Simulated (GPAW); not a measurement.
NbGeSb:

```
CELL_PARAMETERS angstrom
3.73531 0.00000 0.00000
0.00000 3.73531 0.00000
0.00000 0.00000 8.25800
ATOMIC_POSITIONS crystal
Sb 0.50000 0.00000 0.61358
Sb 0.00000 0.50000 0.38642
Nb 0.50000 0.00000 0.24514
Nb 0.00000 0.50000 0.75486
Ge 0.50000 0.50000 0.00000
Ge 0.00000 0.00000 0.00000
```

The cell comes from a database or a generator and needn't be the stable form of this composition.

* Program: GPAW 26.7.0
* Task: relaxation of cell and atoms
* Functional: LDA
* Potentials or basis: the program's PAW data sets (release 1.2.1) made for this functional
* Cutoff: 600 eV
* Basis: pw
* k mesh: 5 × 5 × 2
* Occupations: fermi-dirac, width 0.05 eV
* Spin: no spin polarisation

At the start: pressure -6.5 GPa; volume 19.20 Å³/atom.

How do energy, volume and symmetry change on relaxing?

Over 7 steps the energy falls by 20.5 meV/atom and the volume is 18.24 Å³/atom (-5.0 %); space group P4/nmm (No. 129, to 0.05 Å).

The path:
```csv
step,energy change (eV),largest force (eV/Å),pressure (GPa),volume (Å³)
1,0.0000,0.0518,-6.55,115.22
2,-0.0249,0.0341,-5.90,114.58
3,-0.1212,0.1026,0.36,109.17
4,-0.1219,0.0817,-0.03,109.47
5,-0.1222,0.0607,-0.12,109.52
6,-0.1227,0.0078,-0.12,109.50
7,-0.1228,0.0018,-0.04,109.43
```

Final structure:
```
Sb Nb Ge
1.0
     3.67420    0.00000    0.00000
     0.00000    3.67420    0.00000
     0.00000    0.00000    8.10605
Sb Nb Ge
2 2 2
Direct
  0.50000 0.00000 0.61308
  0.00000 0.50000 0.38692
  0.50000 0.00000 0.24584
  0.00000 0.50000 0.75416
  0.50000 0.50000 0.00000
  0.00000 0.00000 0.00000
```

Caveat: the k mesh is coarse (spacing up to 0.38 Å⁻¹), so the values aren't converged; the real-space grid changes only in steps as the cell moves.

The LDA cell relaxation behind this (6 atoms in its input) took 5.1 min of wall time on one thread of Arm Neoverse V2. The host was shared with other jobs, which can slow a run.
